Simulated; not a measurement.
## TaRu: a fit and a missing row

TaRu, Pm-3m, a = 3.155 Å. The structure is a COD entry; whether it is the stable form wasn't checked. The program: r2SCAN, PAW, 500 eV, Γ-centred 14×14×14 mesh on 2 atoms, Gaussian smearing 0.10 eV; no spin polarisation. Symmetry fixes shape and atoms, so the cell is only scaled; pressure is positive in compression.

```tsv
V (Å³/atom)	P (GPa)
14.758	18.79
15.229	8.64
15.700	-0.02
16.171	?
16.642	-13.78
```

Take V0 = 15.700 Å³/atom, count pressures from its P0 = -0.02 GPa, fit the third-order Birch–Murnaghan form to the other rows, and predict the missing pressure.

With the Eulerian strain f = ½[(V0/V)^(2/3) − 1] and y = (P − P0)/[3f(1 + 2f)^(5/2)], the form is the line y = B0 + 1.5 B0 (B0′ − 4) f. Rows (f, y): 0.02106, 268.5; 0.01026, 267.4; -0.01905, 265.3. Means f = 0.004090, y = 267.07; Σ(Δf)² = 0.0008615, ΣΔfΔy = 0.06726; the slope is their ratio. y = 266.7 + 78.07 f GPa, so B0 = 266.7 GPa and B0′ = 4 + 2 × (78.07)/(3 × 266.7) = 4.20. At V = 16.171, f = -0.00976, y = 265.94 and P = -7.43 GPa. The run gave -7.44 GPa, so the fit is 0.01 GPa too high, within twice the rms miss on the fitted rows (0.009 GPa).

Spin–orbit coupling is left out, which can shift energies with elements as heavy as these.

Wall-clock times with 2 atoms in the input, where recorded: r2SCAN single point (4 runs), 7.8 to 9.7 s each; r2SCAN cell relaxation, 45 s. They ran on one thread of Arm Neoverse V2. This isn't a like-for-like benchmark. The hosts were shared, so the times are rough. The program was a development build.
